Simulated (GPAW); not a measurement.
Runs of GPAW 26.7.0 on As. The structure is trigonal, space group R-3m (No. 166). Conventional cell: a = 3.762 Å, b = 3.762 Å, c = 10.542 Å, α = 90.00°, β = 90.00°, γ = 120.00°. As (site symmetry 3m) is surrounded by 3 As at 2.51 Å. 

```tsv
task	level	potentials or basis	cell	k mesh	cutoff (eV)	band path	band points	optimizer	fmax	max steps	mesh quality	gap on the mesh (eV)	pressure (GPa)	relaxed volume (Å³/atom)	largest force (eV/Å)
band structure	LDA	PAW data sets generated in the run's folder for this functional, pw	as given	6 × 6 × 6	600	GLB1,BZGX,QFP1Z,LP	60	-	-	-	not flagged	-	-1.3	-	(b)
relaxation of cell and atoms	PBEsol+D3	PAW data sets generated in the run's folder for this functional, pw	relaxed	6 × 6 × 6	600	-	-	FIRE	0.02 eV/Å	60	not flagged	none	-0.1	20.66	0.01
relaxation of cell and atoms	r2SCAN	GPAW PAW data sets (gpaw-data 1.2.1), pw	relaxed	6 × 6 × 6	600	-	-	FIRE	0.05 eV/Å	100	not flagged	none	0.0	22.05	0.03
one-shot levels of the hybrid HSE06	PBE	GPAW PAW data sets (gpaw-data 1.2.1), pw	as given	4 × 4 × 4	500	-	-	-	-	-	coarse	(a)	3.9	-	0.13
```

Alike in all rows: no spin polarisation; smearing fermi-dirac 0.05 eV.

Q: Fill in the values left out.

A: (a) 0.09; (b) 0.21.

Caveats: some runs use coarse meshes; the real-space grid changes only in steps as the cell moves (some runs); pairwise dispersion overbinds metals, which lowers pressure and volume (some runs); the PAW data sets were made with another functional, which shifts forces and pressure a little (some runs); the cutoff is short for stress and forces, so pressures can be off by a GPa or more (some runs); energy and the plain gap are those of the semilocal run (some runs); the hybrids' values are one shot on its orbitals and mesh (some runs).

A k mesh can miss the band edges, and the runs leave out spin-orbit coupling on As.

A gap of «none» marks a metal or a gap under the smearing width.

Time and hardware: 4 timed runs behind this (inputs of 2 atoms) took 27 s to 11 min of wall time each, on one thread of Arm Neoverse V1. Of these: LDA band structure, 27 s; PBEsol+D3 cell relaxation, 2.9 min; r2SCAN cell relaxation, 11 min. The times give a sense of scale, and aren't a controlled comparison. The hosts were shared with other jobs.
